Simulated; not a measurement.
Two runs on AlBW

The cell is COD entry 4343329, as deposited and not checked against the literature; nothing was relaxed.

First run: DFT, PBE, all-electron PAW with datasets made for the crystal, scalar-relativistic.

Command: `dft run input.yaml --threads 2 --pin off --max-ram 6144MiB --backend cpu --events-out ev --progress --plain --runs-dir out` The run took 120 s on 2 threads of Intel(R) Xeon(R) Platinum 8259CL CPU @ 2.50GHz (Skylake/Cascade Lake), with other jobs on the host.

```yaml
crystal:
  lattice:
    - [1.6008, -6.95295, 0.0]
    - [1.6008, 6.95295, 0.0]
    - [0.0, 0.0, 3.102]
  atoms:
    - { symbol: Al, position: [0.69942, 0.30058, 0.25] }
    - { symbol: Al, position: [0.30058, 0.69942, 0.75] }
    - { symbol: B, position: [0.5355, 0.4645, 0.25] }
    - { symbol: B, position: [0.4645, 0.5355, 0.75] }
    - { symbol: W, position: [0.08998, 0.91002, 0.75] }
    - { symbol: W, position: [0.91002, 0.08998, 0.25] }
kpoints:
  mp_grid: { grid: [9, 9, 9] }
  band_path:
    path:
      - [0.0, 0.0, 0.0]
      - [-0.5, 0.5, 0.0]
      - [-0.2632518328, 0.7367481672, 0.0]
      - [0.2632518328, 0.2632518328, 0.0]
      - [0.0, 0.0, 0.0]
      - [0.0, 0.0, 0.5]
      - [0.2632518328, 0.2632518328, 0.5]
      - [-0.2632518328, 0.7367481672, 0.5]
      - [-0.5, 0.5, 0.5]
    npoints: 8
scf:
  occupations: { method: fermi_dirac, width: 0.05 }
hamiltonian:
  xc: pbe
  pseudopotentials: { kind: all_electron, datasets: crystal }
output:
  forces: true
  stress: true
  eigenvalues: true
  efg: { contact_densities: true }
```

Result: converged; pressure 4.57 GPa; largest force 0.297 eV/Å; no gap on the k mesh; 10 SCF iterations.

No spin–orbit coupling, which matters for the heavy atoms here.

A second input differs as follows:

```diff
@@ -27,4 +27,6 @@
 scf:
   occupations: { method: fermi_dirac, width: 0.05 }
+  convergence: { dr2_threshold: 1.0e-14 }
+  max_iter: 80
 hamiltonian:
   xc: pbe
```

Question: Does the change harm the result?

Answer: Not here: the run converged; energy at zero smearing 0.0 meV/atom from the first run; pressure 4.57 GPa; largest force 0.297 eV/Å; no gap on the k mesh; 18 SCF iterations, so the odd setting did no harm in this case.
